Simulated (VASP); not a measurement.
# NaTiO2 (R-3m) in VASP: reference runs, part 2 of 2

VASP 6.6.1. The steps go on from the part before.

## 3. Equation of state, PBE, 9.98 Å³/atom (volume scaled by 0.94)

Contents of INCAR:

```
ALGO = Normal
EDIFF = 1E-7
ENCUT = 520
GGA = PE
ISIF = 2
ISMEAR = -1
LASPH = T
LCHARG = F
LREAL = F
LWAVE = F
NBANDS = 24
NELM = 100
PREC = Accurate
SIGMA = 0.05
```

Contents of KPOINTS:

```
k-points
0
Gamma
  10 10 10
```

Contents of POSCAR:

```
NaTiO2
1.0
    1.4758360559      0.8520743442      5.2888299621
   -1.4758360559      0.8520743442      5.2888299621
    0.0000000000     -1.7041486883      5.2888299621
Ti Na O
1 1 2
Direct
    0.5000000000      0.5000000000      0.5000000000
    0.0000000000      0.0000000000      0.0000000000
    0.2361963900      0.2361963900      0.2361963900
    0.7638036100      0.7638036100      0.7638036100
```

Potentials or basis: VASP PAW PBE potentials, release 64 (Ti_sv, Na_pv, O).

Launch:

```bash
$ cat potpaw_PBE.64/Ti_sv/POTCAR potpaw_PBE.64/Na_pv/POTCAR potpaw_PBE.64/O/POTCAR > POTCAR
$ mpirun -np 1 vasp_std > vasp.out
```

It converged, with:

```
Free energy            : -28.7324 eV
Pressure               : 14.1 GPa
Largest force          : 0.856 eV/Å
Band gap on the k mesh : none (metal or under the smearing width)
```

Caveat: an odd number of electrons without spin polarisation forces a metal; a magnetic or distorted state may lie lower; semilocal functionals often make such compounds metallic where correlation or magnetic order opens a gap, which also shifts bond lengths.

## 4. Equation of state, PBE, 10.19 Å³/atom (volume scaled by 0.96)

Contents of INCAR:

```
PREC = Accurate
ENCUT = 520
EDIFF = 1E-7
ISMEAR = -1
SIGMA = 0.05
LREAL = F
LASPH = T
NELM = 100
ALGO = Normal
ISIF = 2
LWAVE = F
LCHARG = F
GGA = PE
NBANDS = 24
```

Contents of KPOINTS:

```
Automatic mesh
0
Gamma
  10 10 10
```

Contents of POSCAR:

```
NaTiO2
1.0
    1.4862296100      0.8580750654      5.3260764707
   -1.4862296100      0.8580750654      5.3260764707
    0.0000000000     -1.7161501308      5.3260764707
Ti Na O
1 1 2
Direct
    0.5000000000      0.5000000000      0.5000000000
    0.0000000000      0.0000000000      0.0000000000
    0.2361963900      0.2361963900      0.2361963900
    0.7638036100      0.7638036100      0.7638036100
```

Launch:

```bash
$ cat potpaw_PBE.64/Ti_sv/POTCAR potpaw_PBE.64/Na_pv/POTCAR potpaw_PBE.64/O/POTCAR > POTCAR
$ mpirun -np 1 vasp_std > vasp.out
```

It converged, with:

```
Free energy            : -28.7964 eV
Pressure               : 9.7 GPa
Largest force          : 0.632 eV/Å
Band gap on the k mesh : none (metal or under the smearing width)
```

Caveat: an odd number of electrons without spin polarisation forces a metal; a magnetic or distorted state may lie lower; semilocal functionals often make such compounds metallic where correlation or magnetic order opens a gap, which also shifts bond lengths.

## 5. Equation of state, PBE, 10.40 Å³/atom (volume scaled by 0.98)

Contents of INCAR:

```
SYSTEM = NaTiO2
ALGO = Normal ; EDIFF = 1E-7
ENCUT = 520 ; GGA = PE
ISIF = 2 ; ISMEAR = -1
LASPH = .True. ; LCHARG = .False.
LREAL = .False. ; LWAVE = .False.
NBANDS = 24 ; NELM = 100
PREC = Accurate ; SIGMA = 0.05
```

Contents of KPOINTS:

```
k-points
0
Gamma
  10 10 10
  0 0 0
```

Contents of POSCAR:

```
NaTiO2
1.0
    1.4964797933      0.8639930115      5.3628091933
   -1.4964797933      0.8639930115      5.3628091933
    0.0000000000     -1.7279860230      5.3628091933
Ti Na O
1 1 2
Direct
    0.5000000000      0.5000000000      0.5000000000
    0.0000000000      0.0000000000      0.0000000000
    0.2361963900      0.2361963900      0.2361963900
    0.7638036100      0.7638036100      0.7638036100
```

Launch:

```bash
$ cat potpaw_PBE.64/Ti_sv/POTCAR potpaw_PBE.64/Na_pv/POTCAR potpaw_PBE.64/O/POTCAR > POTCAR
$ mpirun -np 1 vasp_std > vasp.out
```

The run converged. Its results:

```yaml
Free_energy: -28.8387 eV
Pressure: 5.9 GPa
Largest_force: 0.424 eV/Å
Band_gap_on_the_k_mesh: none (metal or under the smearing width)
```

Caveat: an odd number of electrons without spin polarisation forces a metal; a magnetic or distorted state may lie lower; semilocal functionals often make such compounds metallic where correlation or magnetic order opens a gap, which also shifts bond lengths.

## 6. Equation of state, PBE, 10.83 Å³/atom (volume scaled by 1.02)

Contents of INCAR:

```
PREC     = Accurate       # precision mode
ENCUT    = 520            # plane-wave cutoff, eV
EDIFF    = 1E-7           # SCF threshold, eV
ISMEAR   = -1             # smearing method
SIGMA    = 0.05           # smearing width, eV
LREAL    = False          # projectors in reciprocal space
LASPH    = True           # aspherical terms in the spheres
NELM     = 80             # most SCF steps
ALGO     = Normal         # electronic algorithm
ISIF     = 2              # what is computed and relaxed
LWAVE    = False          # write WAVECAR
LCHARG   = False          # write CHGCAR
GGA      = PE             # functional
NBANDS   = 24             # bands
```

Contents of KPOINTS:

```
Automatic mesh
0
Gamma
  10 10 10
```

Contents of POSCAR:

```
NaTiO2
1.0
    1.5165691676      0.8755916171      5.4348018000
   -1.5165691676      0.8755916171      5.4348018000
    0.0000000000     -1.7511832343      5.4348018000
Ti Na O
1 1 2
Direct
    0.5000000000      0.5000000000      0.5000000000
    0.0000000000      0.0000000000      0.0000000000
    0.2361963900      0.2361963900      0.2361963900
    0.7638036100      0.7638036100      0.7638036100
```

Potentials or basis: VASP PAW PBE potentials, release 64 (Ti_sv, Na_pv, O).

Launch:

```bash
$ cat potpaw_PBE.64/Ti_sv/POTCAR potpaw_PBE.64/Na_pv/POTCAR potpaw_PBE.64/O/POTCAR > POTCAR
$ mpirun -np 1 vasp_std > vasp.out
```

Hardware: 1 thread of Intel Xeon 6975P-C (Granite Rapids), shared host.

The run converged. Its results:

| Property | Result |
| --- | --- |
| Free energy | -28.8663 eV |
| Pressure | -0.8 GPa |
| Largest force | 0.053 eV/Å |
| Band gap on the k mesh | none (metal or under the smearing width) |

Caveat: an odd number of electrons without spin polarisation forces a metal; a magnetic or distorted state may lie lower; semilocal functionals often make such compounds metallic where correlation or magnetic order opens a gap, which also shifts bond lengths.

## 7. Equation of state, PBE, 11.04 Å³/atom (volume scaled by 1.04)

Contents of INCAR:

```
SYSTEM = NaTiO2
PREC = Accurate ; ENCUT = 520
EDIFF = 1E-7 ; ISMEAR = -1
SIGMA = 0.05 ; LREAL = .False.
LASPH = .True. ; NELM = 80
ALGO = Normal ; ISIF = 2
LWAVE = .False. ; LCHARG = .False.
GGA = PE ; NBANDS = 24
```

Contents of KPOINTS:

```
regular mesh
0
Gamma
  10 10 10
  0 0 0
```

Contents of POSCAR:

```
NaTiO2
1.0
    1.5264172953      0.8812774363      5.4700937096
   -1.5264172953      0.8812774363      5.4700937096
    0.0000000000     -1.7625548726      5.4700937096
Ti Na O
1 1 2
Direct
    0.5000000000      0.5000000000      0.5000000000
    0.0000000000      0.0000000000      0.0000000000
    0.2361963900      0.2361963900      0.2361963900
    0.7638036100      0.7638036100      0.7638036100
```

Launch:

```bash
$ cat potpaw_PBE.64/Ti_sv/POTCAR potpaw_PBE.64/Na_pv/POTCAR potpaw_PBE.64/O/POTCAR > POTCAR
$ mpirun -np 1 vasp_std > vasp.out
```

Results (log left out):

```
Free energy            : -28.8552 eV
Pressure               : -3.6 GPa
Largest force          : 0.112 eV/Å
Band gap on the k mesh : none (metal or under the smearing width)
```

Caveat: an odd number of electrons without spin polarisation forces a metal; a magnetic or distorted state may lie lower; semilocal functionals often make such compounds metallic where correlation or magnetic order opens a gap, which also shifts bond lengths.

## 8. Equation of state, PBE, 11.25 Å³/atom (volume scaled by 1.06)

Contents of INCAR:

```
SYSTEM = NaTiO2
PREC = Accurate
ENCUT = 520
EDIFF = 1E-7
ISMEAR = -1
SIGMA = 0.05
LREAL = .FALSE.
LASPH = .TRUE.
NELM = 60
ALGO = Normal
ISIF = 2
LWAVE = .FALSE.
LCHARG = .FALSE.
GGA = PE
NBANDS = 24
```

Contents of KPOINTS:

```
regular mesh
0
G
  10 10 10
  0 0 0
```

Contents of POSCAR:

```
NaTiO2
1.0
    1.5361399606      0.8868908197      5.5049360102
   -1.5361399606      0.8868908197      5.5049360102
    0.0000000000     -1.7737816395      5.5049360102
Ti Na O
1 1 2
Direct
    0.5000000000      0.5000000000      0.5000000000
    0.0000000000      0.0000000000      0.0000000000
    0.2361963900      0.2361963900      0.2361963900
    0.7638036100      0.7638036100      0.7638036100
```

Launch:

```bash
$ cat potpaw_PBE.64/Ti_sv/POTCAR potpaw_PBE.64/Na_pv/POTCAR potpaw_PBE.64/O/POTCAR > POTCAR
$ mpirun -np 1 vasp_std > vasp.out
```

It converged, with:

- Free energy: -28.8300 eV
- Pressure: -6.2 GPa
- Largest force: 0.265 eV/Å
- Band gap on the k mesh: none (metal or under the smearing width)

Caveat: an odd number of electrons without spin polarisation forces a metal; a magnetic or distorted state may lie lower; semilocal functionals often make such compounds metallic where correlation or magnetic order opens a gap, which also shifts bond lengths.

## 9. Equation of state, PBE

Potentials or basis: VASP PAW PBE potentials, release 64 (Ti_sv, Na_pv, O).

No new run: the results of the series are fitted here.

Results:

| Property | Result |
| --- | --- |
| Equilibrium volume | 10.78 Å³/atom |
| Bulk modulus at fixed shape and positions | 156 GPa |
| Pressure derivative of the bulk modulus | 4.3 |

Energy against volume, from the lowest point:
```csv
volume (Å³/atom),energy (meV/atom)
9.976,33.47
10.188,17.45
10.401,6.89
10.613,1.24
10.825,0.00
11.038,2.76
11.250,9.07
```

Caveat: the cell was scaled at fixed shape and fractional positions, which overstates the stiffness of a crystal with free parameters, most of all of layers and chains.
